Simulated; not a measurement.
What a change of settings does to a run on NbRu

The cell comes from COD entry 1538200, which wasn't checked; take it as a given geometry.

First run: DFT, PBE, all-electron LAPW, scalar-relativistic.

Command: `dft run input.yaml --threads 1 --pin off --max-ram 2048MiB --backend cpu --events-out ev --progress --plain --runs-dir out` The run took 23 s on 1 thread of Arm Neoverse V2, on a shared host, peak memory 0.43 GiB.

```yaml
crystal:
  lattice:
    - [3.0, 0.0, 0.0]
    - [0.0, 3.0, 0.0]
    - [0.0, 0.0, 3.38]
  atoms:
    - { symbol: Nb, position: [0.0, 0.0, 0.0] }
    - { symbol: Ru, position: [0.5, 0.5, 0.5] }
kpoints:
  mp_grid: { grid: [11, 11, 10] }
scf:
  occupations: { method: fermi_dirac, width: 0.05 }
hamiltonian:
  xc: pbe
  pseudopotentials: { kind: all_electron, lapw: { basis_error: 0.01 } }
output:
  forces: true
  stress: true
  eigenvalues: true
```

Result: converged; pressure 12.94 GPa; 10 SCF iterations.

Spin polarisation is left out, and whether a magnetic state lies lower isn't shown here.

The input is then changed:

```diff
@@ -10,5 +10,5 @@
   mp_grid: { grid: [11, 11, 10] }
 scf:
-  occupations: { method: fermi_dirac, width: 0.05 }
+  occupations: { method: methfessel_paxton, width: 0.05 }
 hamiltonian:
   xc: pbe
```

(1) What does the second run give?

Results:

(1) It converged; energy at zero smearing -0.1 meV/atom from the first run; pressure 12.84 GPa; 10 SCF iterations.
